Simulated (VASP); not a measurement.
# SnS2 in VASP: a series of runs

The runs below take SnS2 through single point, with PBEsol.

Program: VASP 6.6.1. These are calculated values, not measurements. Logs are shortened: lines on timing, memory, paths and dates and some standing lists are left out, and cuts for length are marked.

## 1. The structure

The cell holds a slab with vacuum, 3 atoms: a = 3.639 Å, b = 3.639 Å, c = 10.934 Å, α = 90.00°, β = 90.00°, γ = 120.00°.

## 2. Single point, PBEsol

File INCAR:

```
SYSTEM = SnS2
  ALGO = Normal
  DIPOL = 0.5 0.5 0.500
  EDIFF = 1E-7
  ENCUT = 400
  GGA = PS
  IDIPOL = 3
  ISIF = 2
  ISMEAR = 0
  LASPH = .True.
  LCHARG = .False.
  LDIPOL = .True.
  LREAL = .False.
  LVACPOTAV = .True.
  LVHAR = .True.
  LWAVE = .False.
  NBANDS = 24
  NELM = 120
  PREC = Accurate
  SIGMA = 0.05
```

File KPOINTS:

```
k-points
0
Gamma
  7 7 1
  0 0 0
```

File POSCAR:

```
SnS2
1.0
    3.6390000000      0.0000000000      0.0000000000
   -1.8195000000      3.1514664400      0.0000000000
    0.0000000000      0.0000000000     10.9340000000
S Sn
2 1
Direct
    0.6666666667      0.3333333333      0.3658313517
    0.3333333333      0.6666666667      0.6341686483
    0.0000000000      0.0000000000      0.5000000000
```

Potentials or basis: VASP PAW PBE potentials, release 64 (S, Sn_d).

On the command line:

```console
$ cat potpaw_PBE.64/S/POTCAR potpaw_PBE.64/Sn_d/POTCAR > POTCAR
$ mpirun -np 1 vasp_std > vasp.out
```

OUTCAR:

```text
SYSTEM = SnS2
   EDIFF = 1E-7
   ENCUT = 400
   GGA = PS
   ISIF = 2
   ISMEAR = 0
   LASPH = .True.
   LREAL = .False.
   NELM = 120
   PREC = Accurate

 Found      8 irreducible k-points:

 Following reciprocal coordinates:
            Coordinates               Weight
  0.000000  0.000000  0.000000      1.000000
  0.142857 -0.000000  0.000000      6.000000
  0.285714  0.000000  0.000000      6.000000
  0.428571  0.000000  0.000000      6.000000
  0.142857  0.142857  0.000000      6.000000
  0.285714  0.142857  0.000000     12.000000
   k-points           NKPTS =      8   k-points in BZ     NKDIM =      8   number of bands    NBANDS=     24
   number of dos      NEDOS =    301   number of ions     NIONS =      3
   total plane-waves  NPLWV =  41472
   dimension x,y,z NGX =    24 NGY =   24 NGZ =   72
   dimension x,y,z NGXF=    48 NGYF=   48 NGZF=  144
   ions per type =               2   1
   NGX,Y,Z   is equivalent  to a cutoff of  10.96, 10.96, 10.95 a.u.
   NGXF,Y,Z  is equivalent  to a cutoff of  21.93, 21.93, 21.89 a.u.
 SYSTEM =  SnS2
   PREC   = accura    normal or accurate (medium, high low for compatibility)
   ISTART =      0    job   : 0-new  1-cont  2-samecut
   ICHARG =      2    charge: 1-file 2-atom 10-const
   ISPIN  =      1    spin polarized calculation?
   LNONCOLLINEAR =      F non collinear calculations
   LSORBIT =      F    spin-orbit coupling
   LASPH  =      T    aspherical Exc in radial PAW
   ENCUT  =  400.0 eV  29.40 Ry    5.42 a.u.   5.93  5.93 17.83*2*pi/ulx,y,z
   NELM   =    120;   NELMIN=  2; NELMDL= -5     # of ELM steps
   EDIFF  = 0.1E-06   stopping-criterion for ELM
   LREAL  =      F    real-space projection
   EDIFFG = 0.1E-05   stopping-criterion for IOM
   NSW    =      0    number of steps for IOM
   IBRION =     -1    ionic relax: 0-MD 1-quasi-New 2-CG
   NFREE  =      0    steps in history (QN), initial steepest desc. (CG)
   ISIF   =      2    stress and relaxation
   ISYM   =      2    0-nonsym 1-usesym 2-fastsym
   POTIM  = 0.5000    time-step for ionic-motion
   TEBEG  =    0.0;   TEEND  =   0.0 temperature during run
   PSTRESS=    0.0 pullay stress
   NELECT =      26.0000    total number of electrons
   NUPDOWN=      -1.0000    fix difference up-down
   EMIN   =  10.00;   EMAX   =-10.00  energy-range for DOS
   EFERMI =   0.00;   METHOD = LEGACY
   ISMEAR =     0;   SIGMA  =   0.05  broadening in eV -4-tet -1-fermi 0-gaus
   EFERMI_NEDOS =   21; number of points for ismear=-14 and -15
   IALGO  =     38    algorithm
   IMIX   =      4    mixing-type and parameters
     AMIX     =   0.40;   BMIX     =  1.00
     AMIX_MAG =   1.60;   BMIX_MAG =  1.00
  volume/ion in A,a.u.               =      41.80       282.06
  Fermi-wavevector in a.u.,A,eV,Ry     =   0.968965  1.831078 12.774412  0.938893
  Thomas-Fermi vector in A             =   2.098978
   LORBIT       =      0    0 simple, 1 ext, 2 COOP (PROOUT), +10 PAW based schemes
   GGA     = PS    functional components
   LHFCALC =     F    Hartree Fock is set to
   AEXX    =    0.0000 exact exchange contribution
   IVDW    =     0    specifies the selected vdW correction
   LEPSILON=     F    determine dielectric tensor
   LRPA    =     F    only Hartree local field effects (RPA)
 non-spin polarized calculation
 Gauss-broadening in eV      SIGMA  =   0.05
  energy-cutoff  :      400.00
  volume of cell :      125.39
 maximum number of plane-waves:      2302
 NGX is ok and might be reduce to    24
   NGX = 11   NGY = 11   NGZ = 35

 dipolmoment           0.000000      0.000000     -0.000000 electrons x Angstroem

 number of electron      26.0000003 magnetization

 dipolmoment           0.000000      0.000000      0.000000 electrons x Angstroem

 Free energy of the ion-electron system (eV)
  ---------------------------------------------------
  ext. energy  EPLUGINS =         0.00000000
  ---------------------------------------------------
  free energy    TOTEN  =       -14.23922072 eV

  energy without entropy =      -14.23922072  energy(sigma->0) =      -14.23922072

 E-fermi :  -0.3813     XC(G=0):  -6.0030

 val. band max:       -0.6677330656   @ k =   0.1429  -0.0000   0.0000
 cond. band min:       0.9888617149   @ k =   0.4286   0.0000   0.0000
 fundamental gap:      1.6565947804
 Fermi energy:        -0.3813315765

 k-point     1 :       0.0000    0.0000    0.0000
  band No.  band energies     occupation
      1     -21.3590      2.00000
      2     -21.3590      2.00000
      3     -21.3136      2.00000
      4     -21.2845      2.00000
      5     -21.2845      2.00000
      6     -14.2777      2.00000
[... 16 lines left out ...]
     23       9.8545      0.00000
     24      11.1450      0.00000

 k-point     2 :       0.1429   -0.0000    0.0000
  band No.  band energies     occupation
      1     -21.3727      2.00000
      2     -21.3470      2.00000
      3     -21.3044      2.00000
      4     -21.2920      2.00000
      5     -21.2831      2.00000
      6     -14.0461      2.00000
[... 16 lines left out ...]
     23       9.9969      0.00000
     24      10.2878      0.00000

 k-point     3 :       0.2857    0.0000    0.0000
  band No.  band energies     occupation
      1     -21.4083      2.00000
      2     -21.3288      2.00000
      3     -21.3123      2.00000
      4     -21.2754      2.00000
      5     -21.2709      2.00000
      6     -13.3923      2.00000
[... 16 lines left out ...]
     23      10.2006      0.00000
     24      10.8367      0.00000

 k-point     4 :       0.4286    0.0000    0.0000
  band No.  band energies     occupation
      1     -21.4389      2.00000
      2     -21.3245      2.00000
      3     -21.3240      2.00000
      4     -21.2549      2.00000
      5     -21.2507      2.00000
      6     -12.5450      2.00000
[... 16 lines left out ...]
     23      11.5251      0.00000
     24      12.0500      0.00000

 k-point     5 :       0.1429    0.1429    0.0000
  band No.  band energies     occupation
      1     -21.3911      2.00000
      2     -21.3400      2.00000
      3     -21.3018      2.00000
      4     -21.2927      2.00000
      5     -21.2714      2.00000
      6     -13.6007      2.00000
[... 16 lines left out ...]
     23      10.4924      0.00000
     24      10.6093      0.00000

 k-point     6 :       0.2857    0.1429    0.0000
  band No.  band energies     occupation
      1     -21.4162      2.00000
      2     -21.3379      2.00000
      3     -21.3115      2.00000
      4     -21.2764      2.00000
      5     -21.2524      2.00000
      6     -12.8174      2.00000
[... 16 lines left out ...]
     23      10.7433      0.00000
     24      11.5619      0.00000

 [... further k-points ...]

------------------------ aborting loop because EDIFF is reached ----------------------------------------

  FORCE on cell =-STRESS in cart. coord.  units (eV):
  Direction    XX          YY          ZZ          XY          YZ          ZX
  --------------------------------------------------------------------------------------
  -------------------------------------------------------------------------------------
  Total        0.2493920      0.2493920      0.2965887      0.0000000      0.0000000     -0.0000000
  in kB        3.1865399      3.1865399      3.7895829      0.0000000      0.0000000     -0.0000000
  external PRESSURE =       3.3875542 kB  Pullay stress =       0.0000000 kB

 VOLUME and BASIS-vectors are now :
 -----------------------------------------------------------------------------
  energy-cutoff  :      400.00
  volume of cell :      125.39
      direct lattice vectors                 reciprocal lattice vectors
     3.639000000  0.000000000  0.000000000     0.274800769  0.158656298  0.000000000
    -1.819500000  3.151466440  0.000000000     0.000000000  0.317312597  0.000000000
     0.000000000  0.000000000 10.934000000     0.000000000  0.000000000  0.091457838

 POSITION                                       TOTAL-FORCE (eV/Angst)
 -----------------------------------------------------------------------------------
      1.81950      1.05049      4.00000         0.000000      0.000000     -0.107101
     -0.00000      2.10098      6.93400         0.000000     -0.000000      0.107101
      0.00000      0.00000      5.46700        -0.000000     -0.000000      0.000000
 -----------------------------------------------------------------------------------
    total drift:                                0.000000      0.000000      0.000000

  FREE ENERGIE OF THE ION-ELECTRON SYSTEM (eV)
  ---------------------------------------------------
  free  energy   TOTEN  =       -14.2392207209 eV

  energy  without entropy=      -14.2392207209  energy(sigma->0) =      -14.23922072

 vacuum level on the upper side and lower side of the slab         6.057         6.057
```

Run time: 12 s. Hardware: 1 thread of AMD EPYC 9R45 (Zen 5), shared host; peak memory 0.16 GiB.

The run converged, but some of its settings lie outside the range that counts as converged, so its numbers aren't taken as properties of the slab.

What came out:

| Item | Value |
| --- | --- |
| Free energy | -14.2392 eV |
| Largest force | 0.107 eV/Å |
| Band gap on the k mesh | 1.66 eV, indirect (least direct gap 1.91 eV) |
| Ionisation potential of the upper face | 6.72 eV |

Caveat: the PAW data sets were made with another functional, which shifts forces and pressure a little; spin-orbit coupling is left out, which moves the levels of the heavy elements.

## 3. Single point, PBEsol

This run uses another cell than the first one, of 34.15 Å³/atom, 0.817 times its volume.

INCAR is that of step 2.

File KPOINTS:

```
k-points
0
Gamma
  9 9 1
  0 0 0
```

File POSCAR:

```
SnS2
1.0
    3.6390000000      0.0000000000      0.0000000000
   -1.8195000000      3.1514664400      0.0000000000
    0.0000000000      0.0000000000      8.9340000000
S Sn
2 1
Direct
    0.6666666667      0.3333333333      0.3357958361
    0.3333333333      0.6666666667      0.6642041639
    0.0000000000      0.0000000000      0.5000000000
```

Potentials or basis: VASP PAW PBE potentials, release 64 (S, Sn_d).

On the command line:

```console
$ cat potpaw_PBE.64/S/POTCAR potpaw_PBE.64/Sn_d/POTCAR > POTCAR
$ mpirun -np 1 vasp_std > vasp.out
```

Wall time 13 s (1 thread of AMD EPYC 9R45 (Zen 5), shared host); peak memory 0.15 GiB.

These settings aren't checked as converged: the numbers below hold their error.

Results:

| Quantity | Value |
| --- | --- |
| Free energy | -14.2371 eV |
| Largest force | 0.106 eV/Å |
| Band gap on the k mesh | 1.62 eV, indirect (least direct gap 1.88 eV) |

Caveat: the PAW data sets were made with another functional, which shifts forces and pressure a little; spin-orbit coupling is left out, which moves the levels of the heavy elements.
